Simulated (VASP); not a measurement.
# MgB2H8 (I-4m2) in VASP: further runs, part 3 of 3

VASP 6.6.1.

### 4 Electric field gradients, PBE

INCAR reads:

```
SYSTEM = MgB2H8
PREC = Accurate
ENCUT = 520
EDIFF = 1E-8
ISMEAR = -1
SIGMA = 0.02
LREAL = Auto
LASPH = .TRUE.
NELM = 100
ALGO = Fast
ISIF = 2
LWAVE = .FALSE.
LCHARG = .FALSE.
GGA = PE
LEFG = .TRUE.
NELECT = 31.0
NBANDS = 33
```

KPOINTS reads:

```
regular mesh
0
G
  5 5 5
  0 0 0
```

POSCAR reads:

```
MgB2H8
1.0
   -4.1216680000      4.1216680000      5.0276680000
    4.1216680000     -4.1216680000      5.0276680000
    4.1216680000      4.1216680000     -5.0276680000
Mg B H
2 4 16
Direct
    0.2500000000      0.7500000000      0.5000000000
    0.0000000000      0.0000000000      0.0000000000
    0.6188720000      0.8494645000      0.7694075000
    0.0800570000      0.8494645000      0.2305925000
    0.1505355000      0.3811280000      0.2305925000
    0.1505355000      0.9199430000      0.7694075000
    0.4799360000      0.7285950000      0.7513410000
    0.9772540000      0.7285950000      0.2486590000
    0.2714050000      0.5200640000      0.2486590000
    0.2714050000      0.0227460000      0.7513410000
    0.2721660000      0.9149580000      0.3572080000
    0.5577500000      0.9149580000      0.6427920000
    0.0850420000      0.7278340000      0.6427920000
    0.0850420000      0.4422500000      0.3572080000
    0.7182050000      0.0021820000      0.9670130000
    0.0351690000      0.7511920000      0.0329870000
    0.0351690000      0.0021820000      0.2839770000
    0.7182050000      0.7511920000      0.7160230000
    0.2488080000      0.2817950000      0.2839770000
    0.9978180000      0.9648310000      0.7160230000
    0.2488080000      0.9648310000      0.9670130000
    0.9978180000      0.2817950000      0.0329870000
```

Potentials or basis: VASP PAW PBE potentials, release 64 (Mg, B, H).

Command:

```console
cat potpaw_PBE.64/Mg/POTCAR potpaw_PBE.64/B/POTCAR potpaw_PBE.64/H/POTCAR > POTCAR
mpirun -np 1 vasp_std > vasp.out
```

OUTCAR:

```text
SYSTEM = MgB2H8
   PREC = Accurate
   ENCUT = 520
   EDIFF = 1E-8
   ISMEAR = -1
   LREAL = Auto
   LASPH = .TRUE.
   NELM = 100
   ISIF = 2
   GGA = PE
   NELECT = 31.0

 ion  position               nearest neighbor table
   1  0.250  0.750  0.500-  11 2.03  12 2.03  13 2.03  14 2.03   8 2.08  10 2.08   9 2.08   7 2.08
                             3 2.44   5 2.44   4 2.44   6 2.44
   2  0.000  0.000  0.000-  16 2.08  21 2.08  18 2.08  19 2.08  20 2.08  17 2.08  15 2.08  22 2.08
                             4 2.43   6 2.43   5 2.43   3 2.43
   3  0.619  0.849  0.769-  18 1.22  15 1.22   7 1.22  12 1.23   2 2.43   1 2.44
   4  0.080  0.849  0.231-  17 1.22  16 1.22   8 1.22  11 1.23   2 2.43   1 2.44
   5  0.151  0.381  0.231-  19 1.22  22 1.22   9 1.22  14 1.23   2 2.43   1 2.44
   6  0.151  0.920  0.769-  20 1.22  21 1.22  10 1.22  13 1.23   2 2.43   1 2.44
   7  0.480  0.729  0.751-   3 1.22   1 2.08
   8  0.977  0.729  0.249-   4 1.22   1 2.08
   9  0.271  0.520  0.249-   5 1.22   1 2.08
  10  0.271  0.023  0.751-   6 1.22   1 2.08
  11  0.272  0.915  0.357-   4 1.23   1 2.03
  12  0.558  0.915  0.643-   3 1.23   1 2.03
[... 8 lines left out ...]
  21  0.249  0.965  0.967-   6 1.22   2 2.08
  22  0.998  0.282  0.033-   5 1.22   2 2.08

  LATTYP: Found a body centered tetragonal cell.
 ALAT       =     8.2433360000
 C/A-ratio  =     1.2198139200

  Lattice vectors:

 A1 = (  -4.1216680000,   4.1216680000,   5.0276680000)
 A2 = (   4.1216680000,  -4.1216680000,   5.0276680000)
 A3 = (   4.1216680000,   4.1216680000,  -5.0276680000)

Analysis of symmetry for initial positions (statically):
=====================================================================
 Subroutine PRICEL returns:
 Original cell was already a primitive cell.

 Routine SETGRP: Setting up the symmetry group for a
 body centered tetragonal supercell.

 Subroutine GETGRP returns: Found  8 space group operations
 (whereof  8 operations were pure point group operations)
 out of a pool of 16 trial point group operations.

The static configuration has the point symmetry D_2d.

Analysis of symmetry for dynamics (positions and initial velocities):
=====================================================================
 Subroutine PRICEL returns:
 Original cell was already a primitive cell.

 Routine SETGRP: Setting up the symmetry group for a
 body centered tetragonal supercell.

 Subroutine GETGRP returns: Found  8 space group operations
 (whereof  8 operations were pure point group operations)
 out of a pool of 16 trial point group operations.

The dynamic configuration has the point symmetry D_2d.

 Subroutine INISYM returns: Found  8 space group operations
 (whereof  8 operations are pure point group operations),
 and found     1 'primitive' translations

----------------------------------------------------------------------------------------

                                     Primitive cell

  volume of cell :     341.6431

  direct lattice vectors                    reciprocal lattice vectors
[... 156 lines left out ...]
 NGX is ok and might be reduce to    60
   NGX = 29   NGY = 29   NGZ = 29

 number of electron      30.9999997 magnetization

 Free energy of the ion-electron system (eV)
  ---------------------------------------------------
  ext. energy  EPLUGINS =         0.00000000
  ---------------------------------------------------
  free energy    TOTEN  =       -83.19682966 eV

  energy without entropy =      -83.17417174  energy(sigma->0) =      -83.18550070

 E-fermi :  -6.1096     XC(G=0):  -5.1567

 val. band max:       -6.1113195444   @ k =   0.2000   0.2000   0.2000
 cond. band min:      -6.1072081220   @ k =  -0.2000   0.2000   0.2000
 fundamental gap:      0.0041114224
 Fermi energy:        -6.1096134900

 k-point     1 :       0.0000    0.0000    0.0000
  band No.  band energies     occupation
      1     -12.7462      2.00000
      2     -11.7192      2.00000
      3     -11.7192      2.00000
      4     -11.6198      2.00000
      5      -8.8155      2.00000
      6      -7.5853      2.00000
[... 529 lines left out ...]
     26       3.5250      0.00000
     27       4.1413      0.00000
 [bands above 27 left out]

------------------------ aborting loop because EDIFF is reached ----------------------------------------

  FORCE on cell =-STRESS in cart. coord.  units (eV):
  Direction    XX          YY          ZZ          XY          YZ          ZX
  --------------------------------------------------------------------------------------
  -------------------------------------------------------------------------------------
  Total       -1.5128382     -1.5128382     -2.8417963      0.0000000      0.0000000      0.0000000
  in kB       -7.0946417     -7.0946417    -13.3269551      0.0000000      0.0000000      0.0000000
  external PRESSURE =      -9.1720795 kB  Pullay stress =       0.0000000 kB

 VOLUME and BASIS-vectors are now :
 -----------------------------------------------------------------------------
  energy-cutoff  :      520.00
  volume of cell :      341.64
      direct lattice vectors                 reciprocal lattice vectors
    -4.121668000  4.121668000  5.027668000     0.000000000  0.121310110  0.099449685
     4.121668000 -4.121668000  5.027668000     0.121310110  0.000000000  0.099449685
     4.121668000  4.121668000 -5.027668000     0.121310110  0.121310110  0.000000000

 POSITION                                       TOTAL-FORCE (eV/Angst)
 -----------------------------------------------------------------------------------
      4.12167      0.00000      2.51383        -0.000000      0.000000     -0.000000
      0.00000      0.00000      0.00000        -0.000000      0.000000     -0.000000
      4.12167      2.22082      3.51398        -0.000000     -0.771371     -0.111663
      4.12167     -2.22082      3.51398         0.000000      0.771371     -0.111663
      1.90085      0.00000      1.51369         0.771371      0.000000      0.111663
      6.34248     -0.00000      1.51369        -0.771371     -0.000000      0.111663
[... 14 lines left out ...]
      6.93692      1.03450      1.23995         0.369628      0.265761     -0.164518
     -2.81525      3.08717      6.26762        -0.369628     -0.265761     -0.164518
 -----------------------------------------------------------------------------------
    total drift:                               -0.000000      0.000000     -0.000000

  FREE ENERGIE OF THE ION-ELECTRON SYSTEM (eV)
  ---------------------------------------------------
  free  energy   TOTEN  =       -83.1968296597 eV

  energy  without entropy=      -83.1741717418  energy(sigma->0) =      -83.18550070

 Electric field gradients (V/A^2)
---------------------------------------------------------------------
 ion       V_xx      V_yy      V_zz      V_xy      V_xz      V_yz
---------------------------------------------------------------------
   1      -1.994    -1.994     3.988    -0.000    -0.000    -0.000
   2       2.318     2.318    -4.635     0.000     0.000     0.000
   3       3.691    -0.436    -3.254    -0.000    -0.000     1.084
   4       3.691    -0.436    -3.254     0.000    -0.000    -1.084
   5      -0.436     3.691    -3.254    -0.000     1.084    -0.000
   6      -0.436     3.691    -3.254     0.000    -1.084    -0.000
[... 14 lines left out ...]
  21      -1.210     8.742    -7.532    10.773    -5.141    -4.813
  22      -1.210     8.742    -7.532    10.774     5.141     4.813
---------------------------------------------------------------------

 Electric field gradients after diagonalization (V/A^2)
 (convention: |V_zz| > |V_xx| > |V_yy|)
----------------------------------------------------------------------
 ion       V_xx      V_yy      V_zz     asymmetry (V_yy - V_xx)/ V_zz
----------------------------------------------------------------------
   1      -1.994    -1.994     3.988       0.000
   2       2.318     2.317    -4.635       0.000
   3      -3.623    -0.067     3.691       0.963
   4      -3.623    -0.068     3.691       0.963
   5      -3.623    -0.067     3.691       0.963
   6      -3.623    -0.068     3.691       0.963
[... 14 lines left out ...]
  21     -10.546    -6.956    17.503       0.205
  22     -10.546    -6.956    17.503       0.205
----------------------------------------------------------------------

           NMR quadrupolar parameters

 Cq : quadrupolar parameter    Cq=e*Q*V_zz/h
 eta: asymmetry parameters     (V_yy - V_xx)/ V_zz
 Q  : nuclear electric quadrupole moment in mb (millibarn)
----------------------------------------------------------------------
 ion       Cq(MHz)       eta       Q (mb)
----------------------------------------------------------------------
   1       0.010       0.000       1.000
   2      -0.011       0.000       1.000
   3       0.009       0.963       1.000
   4       0.009       0.963       1.000
   5       0.009       0.963       1.000
   6       0.009       0.963       1.000
[... 14 lines left out ...]
  21       0.042       0.205       1.000
  22       0.042       0.205       1.000
----------------------------------------------------------------------
```

Wall time 4.7 min (1 thread of Intel Xeon 6975P-C (Granite Rapids), shared host); peak memory 0.54 GiB.

Results:

* Free energy: -83.1968 eV
* Largest force: 0.779 eV/Å
* Band gap on the k mesh: none (metal or under the smearing width)

Forces on the atoms (eV/Å):
```
Mg   0.000  0.000  0.000
Mg   0.000  0.000  0.000
B    0.000 -0.771 -0.112
B    0.000  0.771 -0.112
B    0.771  0.000  0.112
B   -0.771  0.000  0.112
H    0.000  0.050 -0.139
H    0.000 -0.050 -0.139
H   -0.050  0.000  0.139
H    0.050  0.000  0.139
H    0.000 -0.002  0.013
H    0.000  0.002  0.013
H    0.002  0.000 -0.013
H   -0.002  0.000 -0.013
H    0.266  0.370  0.165
H   -0.266 -0.370  0.165
H    0.266 -0.370  0.165
H   -0.266  0.370  0.165
H   -0.370  0.266 -0.165
H    0.370 -0.266 -0.165
H    0.370  0.266 -0.165
H   -0.370 -0.266 -0.165
```

Electric field gradients, principal values (V/Å²):
```csv
atom,Vxx,Vyy,Vzz
1 Mg,-1.994,-1.994,3.988
2 Mg,2.317,2.318,-4.635
3 B,-0.067,-3.623,3.691
4 B,-0.068,-3.623,3.691
5 B,-0.067,-3.623,3.691
6 B,-0.068,-3.623,3.691
7 H,-6.850,-10.175,17.025
8 H,-6.850,-10.175,17.025
9 H,-6.850,-10.175,17.025
10 H,-6.850,-10.175,17.025
11 H,-6.119,-9.946,16.065
12 H,-6.119,-9.946,16.065
13 H,-6.119,-9.946,16.065
14 H,-6.119,-9.946,16.065
15 H,-6.956,-10.546,17.503
16 H,-6.956,-10.546,17.503
17 H,-6.956,-10.546,17.503
18 H,-6.957,-10.546,17.503
19 H,-6.957,-10.546,17.503
20 H,-6.956,-10.546,17.503
21 H,-6.956,-10.546,17.503
22 H,-6.956,-10.546,17.503
```

Caveat: the cell carries a net charge on a neutralising background, which shifts energy and pressure; the cell is charged against a uniform background, so pressure and absolute levels hang on convention.
